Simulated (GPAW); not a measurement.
Runs of GPAW 26.7.0 on HfTe2. The structure is trigonal, space group P-3m1 (No. 164). The conventional cell has a = 3.992 Å, b = 3.992 Å, c = 7.032 Å, α = 90.00°, β = 90.00°, γ = 120.00°. Around Hf (site symmetry -3m) lie 6 Te at 2.89 Å. Around Te (site symmetry 3m) lie 3 Hf at 2.89 Å. The cell is a database's computed one.

```csv
task,level,potentials or basis,cell,smearing,optimizer,fmax,max steps,target pressure,convergence,gap on the mesh (eV),pressure (GPa),largest force (eV/Å)
single point,PBE,"GPAW PAW data sets (gpaw-data 1.2.1), pw",as given,gaussian 0.05 eV,-,-,-,-,-,none,0.5,0.20
relaxation of cell and atoms,revPBE+D3(BJ),"the program's PAW data sets (release 1.2.1) made for this functional, pw",relaxed to 2 GPa,fermi-dirac 0.05 eV,LBFGS,0.02 eV/Å,100,2 GPa,density=1e-05 forces=0.0001,none,2.0,-
single point,PBE,"GPAW PAW data sets (gpaw-data 1.2.1), pw",as given,gaussian 0.029 eV,-,-,-,-,-,none,0.5,0.20
single point,PBEsol,"PAW data sets generated in the run's folder for this functional, pw",as given,gaussian 0.1 eV,-,-,-,-,-,none,(a),0.03
band structure,RPBE,"the program's PAW data sets (release 1.2.1) made for this functional, pw",as given,gaussian 0.01 eV,-,-,-,-,-,-,2.3,0.31
single point,PBE,"GPAW PAW data sets (gpaw-data 1.2.1), pw",as given,gaussian 0.03 eV,-,-,-,-,-,none,0.5,0.20
relaxation of cell and atoms,BLYP+D4,"PAW data sets generated in the run's folder for this functional, pw",relaxed,fermi-dirac 0.05 eV,FIRE,0.02 eV/Å,40,-,density=1e-05 forces=0.0001,none,0.0,-
```

Alike in all rows: no spin polarisation; k mesh 8 × 8 × 4; cutoff (eV) 600.

Fill in the values left out.

(a) -2.2.

Caveats: this functional lacks dispersion, which binds the layers, so the pressure and a relaxed spacing across them are unreliable (some runs); the real-space grid changes only in steps as the cell moves (some runs); spin-orbit coupling is left out, which moves the levels of the heavy elements (some runs).

A k mesh can miss the band edges, and the runs leave out spin-orbit coupling on Hf, Te.

A gap of «none» marks a metal or a gap under the smearing width.

Wall times with 3 atoms in the input: PBE single point (3 runs), 42 to 43 s each; PBEsol single point, 50 s; RPBE band structure, 2 min; revPBE+D3(BJ) cell relaxation, 8.6 min; BLYP+D4 cell relaxation, 28 min. They ran on one thread of Arm Neoverse V1 or Intel Xeon Platinum 8175M (Skylake/Cascade Lake). Each time covers all that its run computed. The hosts were shared with other jobs, which can slow a run.
